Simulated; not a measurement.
Runs of the program on CsAu. It takes space group Pm-3m (No. 221, cubic). Conventional cell: a = 4.258 Å, b = 4.258 Å, c = 4.258 Å, α = 90.00°, β = 90.00°, γ = 90.00°. Around Au (site symmetry m-3m) lie 8 Cs at 3.69 Å. Cs (site symmetry m-3m) has 8 Au at 3.69 Å as nearest neighbours.

```tsv
task	level	k mesh	cutoff (eV)	smearing	points for each segment of the path	level	run kind	gap on the mesh (eV)	pressure (GPa)
single point	PBEsol	6 × 6 × 6	420	gaussian 0.02 eV	-	-	-	0.89	-0.8
band structure	LDA	6 × 6 × 6	420	fermi-dirac 0.05 eV	14	-	-	0.89	-2.2
band structure	PBE0	4 × 4 × 4	420	fixed	-	pbe0	scf	1.76	-
single point	PBEsol	6 × 6 × 6	420	fermi-dirac 0.05 eV	-	-	-	0.89	-0.8
band structure	r2SCAN	6 × 6 × 6	500	fixed	-	r2scan	scf	1.30	0.2
band structure	HSE06	4 × 4 × 4	420	fixed	-	hse06	scf	(a)	-
band structure	LDA	6 × 6 × 6	420	fixed	-	lda	scf	0.89	-2.2
```

Alike in all rows: potentials or basis built-in PAW; no spin polarisation; cell as given.

Problem. Estimate the missing entries.

Solution. (a) 1.16.

Caveats: spin-orbit coupling is left out, which moves the levels of the heavy elements; the PAW data sets come from PBE, with cores solved anew for the run's functional, which leaves a small shift of forces and pressure.

A k mesh can miss the band edges, and the runs leave out spin-orbit coupling on Au, Cs.

Not every run made on this cell is shown here.

Cost: 7 timed runs behind this (inputs of 2 atoms) needed 0.92 to 18 s of wall time each (median 2.1 s), on 1 to 2 threads of various AMD EPYC, Arm Neoverse and Intel Xeon processors, plus one NVIDIA H100 GPU for 2 of the runs. The hosts were shared, so the times are rough. The program was a development build.
